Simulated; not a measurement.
# TiW: the effect of target pressure

The system is TiW.

```xyz
2
Lattice="1.5937 -2.2546 0.0000 1.5937 2.2546 0.0000 0.0000 0.0000 4.4681" Properties=species:S:1:pos:R:3 pbc="T T T"
W     1.5937    0.0000    2.2341
Ti    0.0000    0.0000    0.0000
```

The cell comes from a database or a generator and needn't be the stable form of this composition.

Alike in all runs:

| Property | Result |
| --- | --- |
| Program | unnamed code |
| Task | relaxation of cell and atoms |
| Functional | PBEsol |
| Potentials or basis | all-electron LAPW, scalar-relativistic |
| Basis error allowed | 0.001 eV/atom |
| k mesh | 10 × 10 × 6 |
| Occupations | fermi-dirac, width 0.05 eV |
| Spin | no spin polarisation |

Each run relaxes the cell or the atoms first.

```tsv
target pressure	relaxed volume (Å³/atom)
0 GPa	15.63
5 GPa	15.27
10 GPa	?
20 GPa	14.39
30 GPa	13.91
```

Task: What does the run with target pressure 10 GPa give?

Result: Relaxed volume 14.95 Å³/atom.

Worked out: In Murnaghan's law V^(-B') rises as a straight line in P. The other rows fit best with B' = 3.6, V0 = 15.63 Å³/atom and B0 = 207 GPa, which gives 14.95 Å³/atom at 10 GPa, against the run's 14.95.

Time and hardware: 5 timed runs behind this (PBEsol cell relaxation; inputs of 2 atoms) took 7.1 to 7.8 min of wall time each (median 7.4 min), on one thread of Intel Xeon at 2.5 GHz (Skylake/Cascade Lake). The hosts were shared, so the times are rough. The program was a development build.
